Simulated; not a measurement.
Clean, relaxed (100) surface of Al, space group Fm-3m (No. 225) (top face towards +c; atoms held fixed, by place in the list: 1, 2):

```yaml
crystal:
  lattice:
    - [2.83943, 0.00000, 0.00000]
    - [0.00000, 2.83943, 0.00000]
    - [0.00000, 0.00000, 23.02333]
  atoms:
    - { symbol: Al, position: [0.50000, 0.50000, 0.36919] }
    - { symbol: Al, position: [0.00000, 0.00000, 0.45640] }
    - { symbol: Al, position: [0.50000, 0.50000, 0.54696] }
    - { symbol: Al, position: [0.00000, 0.00000, 0.63634] }
```

Method: DFT PBEsol, scalar-relativistic, plane waves, PAW. Cutoff 420 eV; k points 10×10×1 on the computed 4-atom cell (Γ-centred); Gaussian smearing, width 0.10 eV; no spin polarisation. A dipole correction removes the field between periodic images along c.

H (atom) is put at the top (Al) at (0.00, 0.00) site, one adsorbate per 8.1 Å², and relaxed. The adsorption energy is E(slab + adsorbate) − E(slab) − E(free adsorbate, spin-polarised where open-shell). Heights count from the highest slab atom after relaxation. Bonded neighbours lie within 1.25 times the sum of covalent radii (1.35 for H) and, on that scale, within 12 % of the closest. With the adsorbate the cell is lengthened along c to keep the vacuum.

Q: How strongly does it bind, and where does its anchoring atom end?

A: -2.10 eV; at (0.00, 0.00), 1 bonded neighbour (Al).

Q: How high does its anchoring atom sit over the highest slab atom, and what is the shortest contact with the surface?

A: 1.60 Å; H–Al 1.60 Å.

Q: The clean face has a work function of 4.36 eV. How does the adsorbate change it?

A: By +1.00 eV.

Each end is the local minimum or symmetric point that its start leads to. The slab is only 6.0 Å thick, so the energies aren't converged with thickness.

For at least one of the starts the bottom face's work function also shifts by over 0.1 eV: the slab is too thin to screen the adsorbate, so the work functions aren't converged with thickness.

The adsorbed runs have no spin polarisation, so weakly bound open-shell ends lie too high.

Wall times, where recorded: PBEsol cell relaxation, 1.8 s on 4 threads of Arm Neoverse V1; PBEsol single point, 27 s on one thread (processor not recorded); PBEsol relaxation (4 runs, 4 to 5 atoms), 26 to 87 s each on one thread of AMD EPYC 7R43 (Zen 3). Launch command of the longest: `dft run input.yaml --threads 1 --pin off --max-ram 2560MiB --backend cpu --events-out ev --progress --plain --runs-dir out`. Each time covers all that its run computed. Some hosts were shared, and the program was a development build.
